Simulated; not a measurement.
## ZrO2: band structure with RPBE

ZrO2:

```
CELL_PARAMETERS angstrom
6.63501 -1.99278 0.00000
6.63501 1.99278 0.00000
-2.07637 0.00000 6.74435
ATOMIC_POSITIONS crystal
Zr 0.89898 0.89898 0.78825
Zr 0.80723 0.80723 0.21205
Zr 0.19277 0.19277 0.78795
Zr 0.10102 0.10102 0.21175
O 0.94100 0.94100 0.12189
O 0.35592 0.35592 0.79075
O 0.87017 0.87017 0.49545
O 0.73976 0.73976 0.85403
O 0.26024 0.26024 0.14597
O 0.12983 0.12983 0.50455
O 0.64408 0.64408 0.20925
O 0.05900 0.05900 0.87811
```

The cell comes from a database or a generator and needn't be the stable form of this composition.

```
Program                             : unnamed code
Task                                : band structure
Functional                          : RPBE
Potentials or basis                 : built-in PAW
Cutoff                              : 420 eV (not typed: the program's choice for these potentials)
k mesh                              : 7 × 7 × 4
Occupations                         : fermi-dirac, width 0.05 eV
Spin                                : no spin polarisation
Path                                : [["G", "Y", "F", "L", "I"], ["I1", "Z", "F1"], ["Y", "X1"], ["X", "G", "N"], ["M", "G"]]
Points for each segment of the path : 10
```

- Pressure: 5.7 GPa
- Largest force: 0.144 eV/Å
- Band gap on the k mesh: 4.47 eV, indirect (least direct gap 4.68 eV)
- Band gap along the path: 4.46 eV, indirect (least direct gap 4.68 eV)

Forces on the atoms (eV/Å):
```
Zr   0.082  0.000  0.005
Zr   0.079  0.000  0.086
Zr  -0.079  0.000 -0.086
Zr  -0.082  0.000 -0.005
O    0.051  0.000  0.121
O    0.136  0.000 -0.048
O    0.094  0.000 -0.002
O   -0.096  0.000 -0.071
O    0.096  0.000  0.071
O   -0.094  0.000  0.002
O   -0.136  0.000  0.048
O   -0.051  0.000 -0.121
```

Stress tensor (GPa, compression positive):
```
 5.62  0.00 -0.10
 0.00  5.62  0.00
-0.10  0.00  5.94
```

Levels at the corners of the path, in eV from the valence-band top:
| point | band 46 | band 47 | band 48 | band 49 | band 50 | band 51 |
| --- | --- | --- | --- | --- | --- | --- |
| Γ | -0.38 | -0.33 | -0.17 | 4.51 | 4.79 | 4.90 |
| Y | -0.46 | -0.43 | -0.11 | 4.59 | 4.83 | 5.21 |
| F | -0.36 | -0.34 | -0.21 | 4.49 | 4.85 | 4.93 |
| L | -0.29 | -0.27 | -0.17 | 4.63 | 5.04 | 5.20 |
| I | -0.40 | -0.18 | -0.03 | 4.89 | 4.99 | 5.16 |
| I1 | -0.40 | -0.18 | -0.03 | 4.89 | 4.99 | 5.16 |
| Z | -0.41 | -0.39 | -0.39 | 4.47 | 4.99 | 5.11 |
| F1 | -0.36 | -0.34 | -0.21 | 4.49 | 4.85 | 4.93 |
| Y | -0.46 | -0.43 | -0.11 | 4.59 | 4.83 | 5.21 |
| X1 | -0.43 | -0.26 | -0.12 | 4.97 | 5.03 | 5.11 |
| X | -0.43 | -0.26 | -0.12 | 4.97 | 5.03 | 5.11 |
| Γ | -0.38 | -0.33 | -0.17 | 4.51 | 4.79 | 4.90 |
| N | -0.42 | -0.12 | -0.06 | 4.90 | 5.02 | 5.13 |
| M | -0.44 | -0.14 | -0.09 | 4.74 | 4.90 | 5.32 |
| Γ | -0.38 | -0.33 | -0.17 | 4.51 | 4.79 | 4.90 |

Run time: 24 s on 4 threads of Arm Neoverse V2, on a shared host, peak memory 1 GiB.

Caveat: the pressure holds a Pulay correction of +0.5 GPa for the finite cutoff; the PAW data sets come from PBE, with cores solved anew for the run's functional, which leaves a small shift of forces and pressure.
